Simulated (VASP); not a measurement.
# InP: single point with PBEsol

Crystal: InP.

```
In P
1.0
     4.14935    0.00000    0.00000
    -2.07467    3.59344    0.00000
     0.00000    0.00000    6.81042
In P
2 2
Direct
  0.66667 0.33333 0.50017
  0.33333 0.66667 0.00017
  0.66667 0.33333 0.87483
  0.33333 0.66667 0.37483
```

Measurements of this composition are mostly on another form, of space group No. 216.

```
Program             : VASP 6.6.1
Task                : single point
Functional          : PBEsol
Potentials or basis : VASP PAW PBE potentials, release 64 (In_d, P)
Cutoff              : 520 eV
k mesh              : 12 × 12 × 6
Occupations         : gaussian, width 0.5 eV
Spin                : no spin polarisation
```

The pressure is 0.0 GPa and the largest force is 0.003 eV/Å. The band gap on the k mesh is 0.63 eV, direct.

Forces in eV/Å, atoms in the order of the input:
```
In   0.000  0.000  0.003
In   0.000  0.000  0.003
P    0.000  0.000 -0.003
P    0.000  0.000 -0.003
```

Levels at points of the mesh, in eV from the valence-band top:
```tsv
k point	band 16	band 17	band 18	band 19	band 20	band 21
(0.00, 0.00, 0.00)	-0.11	0.00	0.00	0.63	1.12	3.88
(0.50, 0.00, 0.00)	-2.35	-1.99	-1.01	1.74	2.46	3.58
(0.50, 0.50, 0.00)	-2.35	-1.99	-1.01	1.74	2.46	3.58
(0.00, 0.00, 0.50)	-0.57	-0.57	-0.57	1.71	1.71	4.48
(0.50, 0.00, 0.50)	-1.83	-1.78	-1.78	1.67	1.67	3.21
(0.50, 0.50, 0.50)	-1.83	-1.78	-1.78	1.67	1.67	3.21
```

It took 4 min on 1 thread of AMD EPYC 9R14 (Zen 4) (shared host), peak memory 0.46 GiB.

Caveat: the PAW data sets were made with another functional, which shifts forces and pressure a little; spin-orbit coupling is left out, which moves the levels of the heavy elements.
